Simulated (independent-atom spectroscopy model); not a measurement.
Electron backscattering and penetration of ScGa₆Fe₆

Material: ScGa₆Fe₆, density 7.29 g/cm³ (from a cell in the Crystallography Open Database). Simulated by single-scattering Monte Carlo in a thick homogeneous target (6000 tracks per energy, so values carry statistical noise): Dirac partial-wave elastic cross sections of free atoms and continuous slowing down by the Joy-Luo formula, without straggling or secondary electrons. Tracks are followed down to 3 % of the beam energy or 100 eV, whichever is larger.

Beam tilt 0° from the normal.

```
beam (keV)  backscatter coefficient  mean exit energy / beam energy  depth holding 99 % of tracks (nm)  median deposition depth (nm)  radius holding 90 % of exits (nm)
        10                     0.31                            0.69                                390                           120                                220
        15                     0.29                            0.69                                760                           240                                440
        30                     0.30                            0.69                               2500                           790                               1500
```

Run: 1.4 s of CPU time on 1 thread of Intel(R) Xeon(R) Processor @ 2.60GHz (shared host), peak memory 0.87 GiB.
